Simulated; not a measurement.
**CuAgO$_{2}$: settings compared**

The command:

```bash
dft run input.yaml --threads 1 --pin off --max-ram 2560MiB --backend cpu --events-out ev --progress --plain --runs-dir out
```

The input file (plane waves):

```yaml
crystal:
  lattice:
    - [6.10335736, 0.0, 0.0]
    - [0.0, 2.82163246, 0.0]
    - [1.82181541, 0.0, -5.61129954]
  atoms:
    - { symbol: O, position: [0.1457, 0.0, 0.301] }
    - { symbol: O, position: [0.6457, 0.5, 0.301] }
    - { symbol: O, position: [0.3543, 0.5, 0.699] }
    - { symbol: O, position: [0.8543, 0.0, 0.699] }
    - { symbol: Ag, position: [0.0, 0.0, 0.0] }
    - { symbol: Ag, position: [0.5, 0.5, 0.0] }
    - { symbol: Cu, position: [0.0, 0.5, 0.5], spin: 0.5 }
    - { symbol: Cu, position: [0.5, 0.0, 0.5], spin: 0.5 }
kpoints:
  mp_grid: { grid: [3, 6, 3], shift: [0, 0, 0] }
magnetization:
  spin_polarized: true
scf:
  occupations: { method: cold, width: 0.0306 }
hamiltonian:
  pseudopotentials: { kind: paw }
  xc: r2scan
  hubbard:
    projectors: all-electron-ortho-atomic
    sites: [{ species: Cu, l: d, u_eff: 6.93 }]
basis:
  ecutwfc: 500
output:
  forces: true
  stress: true
  eigenvalues: true
```

Origin of the cell: a database entry, scaled a little.

Output of this run (shortened):

```
SCF iter   1: F=—  HF=-30734.111428 eV  Δρ=5.21e-2  dr2=5.79e0  dr2_τ=2.64e-2  dr2_m=7.30e-1  M=-0.000 μB ∫|m|=0.343 μB
SCF iter   2: F=—  HF=-30733.870606 eV  S|Δr|=   1.23e-8  Δρ=3.98e-2  dr2=2.20e0  dr2_τ=2.73e-2  dr2_m=3.55e-1  M=-0.000 μB ∫|m|=0.359 μB  defer=260  κ⁻¹=1.0e0(r=1)
SCF iter   3: F=—  HF=-30734.121552 eV  S|Δr|=   6.63e-5  Δρ=2.10e-2  dr2=4.44e-1  dr2_τ=8.00e-3  dr2_m=1.75e-1  M=-0.000 μB ∫|m|=0.363 μB  defer=256  κ⁻¹=2.5e-1(r=2)
SCF iter   4: F=—  HF=-30734.332888 eV  S|Δr|=   9.63e-6  Δρ=1.71e-2  dr2=3.04e-1  dr2_τ=2.35e-3  dr2_m=8.29e-2  M=-0.000 μB ∫|m|=0.381 μB  defer=251  κ⁻¹=1.3e-2(r=3)
SCF iter   5: F=—  HF=-30734.413065 eV  S|Δr|=   1.70e-3  Δρ=8.07e-3  dr2=1.63e-2  dr2_τ=1.19e-3  dr2_m=4.03e-2  M=-0.000 μB ∫|m|=0.388 μB  defer=246  κ⁻¹=7.4e-4(r=4)
[… 40 lines left out …]
SCF iter  46: F=—  HF=-30734.609148 eV  S|Δr|=    0.00e0  Δρ=2.73e-5  dr2=6.41e-7  dr2_τ=1.17e-8  dr2_m=3.71e-7  M=-0.000 μB ∫|m|=2.271 μB  defer=238  κ⁻¹=2.2e-5(r=8)
SCF iter  47: F=—  HF=-30734.609150 eV  S|Δr|=    0.00e0  Δρ=3.14e-5  dr2=8.34e-7  dr2_τ=8.53e-9  dr2_m=1.61e-7  M=-0.000 μB ∫|m|=2.270 μB  defer=238  κ⁻¹=2.8e-6(r=8)
SCF iter  48: F=—  HF=-30734.609152 eV  S|Δr|=    0.00e0  Δρ=1.32e-5  dr2=1.92e-7  dr2_τ=2.74e-9  dr2_m=5.69e-8  M=-0.000 μB ∫|m|=2.269 μB  defer=238  κ⁻¹=3.9e-5(r=8)
SCF iter  49: F=-30734.609153 eV  HF=-30734.609153 eV  S|Δr|=    0.00e0  Δρ=6.84e-6  dr2=5.49e-8  dr2_τ=1.03e-9  dr2_m=1.33e-8  M=-0.000 μB ∫|m|=2.268 μB  κ⁻¹=4.2e-5(r=8)
SCF iter  50: F=-30734.609153 eV  HF=-30734.609153 eV  S|Δr|=    0.00e0  Δρ=4.26e-6  dr2=1.77e-8  dr2_τ=4.05e-10  dr2_m=2.75e-9  M=-0.000 μB ∫|m|=2.268 μB
SCF 1 converged in 50 iterations: F = -30734.609153 eV  dr2 = 1.77e-8
this state was not tested for a lower state beside it, because cold or Methfessel-Paxton smearing, or corrected tetrahedra, fill the levels in a way that the test cannot read (fill_not_monotonic; see scf.lower_state_search)
SCF converged after 50 iterations
Magnetization: -0.0000 μB (50.0000 up, 50.0000 down)
Absolute magnetization: 2.2468 μB (∫|ρ↑−ρ↓|, with the PAW one-centre terms)
Spin contamination: 0.8343 ħ² per cell (⟨S²⟩ above its minimum at these occupations)
Per-site moments (μB) at R_I (Å): [(-0.171125, 0.773340), (-0.171125, 0.773340), (-0.171125, 0.773340), (-0.171125, 0.773340), (-0.171483, 0.914922), (-0.171483, 0.914922), (0.501113, 0.773340), (0.501113, 0.773340)]
Free energy (F): -30734.609153 eV
Harris-Foulkes:  -30734.609153 eV  (|F-HF|=9.38e-9)
Internal energy: -30734.608841 eV  (E = F + TS)
E sigma→0 (E₀):  -30734.609049 eV
Entropy (-TS):   -0.000312 eV (-0.039 meV/atom)
Fermi energy:    10.695105 eV
--- Per-component energies (eV) ---
  E_band       = -1690.844146
  E_kinetic    = 2342.149567
  E_local      = -15886.081377  (includes V_loc(G=0)·N_el)
  E_nonlocal   = 1136.833782
  E_hartree    = 6917.452270
  E_xc         = -811.429580
  E_vxc        = -1187.017085  (∫ρ·V_xc dr)
  E_hubbard    = 2.718325  (on-site DFT+U / exact-exchange correction)
  E_vhub       = -58.568682  (the Hubbard potential's part of the band-sum identity)
  E_paw        = -11825.911308  (= ΣΔE_a)
  E_vpaw       = -1954.643841  (= ΣTr[D̂ρ^β])
  E_aug_tail   = 0.004613  (compensation charges beyond the density's cutoff)
[… 11 lines left out …]
  atom   5  Ag     0.000000     0.000000     0.000000
  atom   6  Ag     0.000000    -0.000000     0.000000
  atom   7  Cu    -0.000000     0.000000     0.000000
  atom   8  Cu    -0.000000     0.000000     0.000000
  max |Σ_I F_I| component: 2.22e-16 eV/Å
--- Stress (GPa, compression-positive) ---
       -4.036719      -0.000000       3.238734
       -0.000000       2.859090       0.000000
        3.238852       0.000000      -3.421524
  P = ⅓ Tr σ = -1.5331 GPa (-15.331 kbar)
Occupation matrices written to <dir>
```

The same input was run again with these changes:

1. `scf.lower_state_search` default → "off"
2. `scf.initial_density.chi_scale` default → 0.1; `kpoints.mp_grid.shift` [0, 0, 0] → [0.5, 0.5, 0.5]
3. `scf.mixing.preconditioner` default → ldos
4. `magnetization` { spin_polarized: true } → default; `crystal.atoms[0].spin` default → 2.0; `scf.max_iter` default → 75; typed moments: O1 2, Cu7 0.5, Cu8 0.5

```csv
run,end,SCF iterations,P (GPa),max force component (eV/Å),moment (μB),ΔE(σ→0) (meV/atom)
base,converged,50,-1.53,0.982,0.00,0
1,converged,50,-1.53,0.982,0.00,0.00
2,converged,54,-1.71,0.933,0.00,-1.01
3,converged,54,-1.53,0.982,0.00,0.00
4,input refused,0,–,–,–,–
```

Energies are compared only where functional, datasets, charge and starting cell are the same.

Caveats of the base run: a starting moment was lost; one start, so the magnetic state may not be the lowest; the k mesh is coarse if the cell is a metal.

The base run ran for 140 s of wall time on 1 CPU thread(s) of a shared host, from the program's own first density.
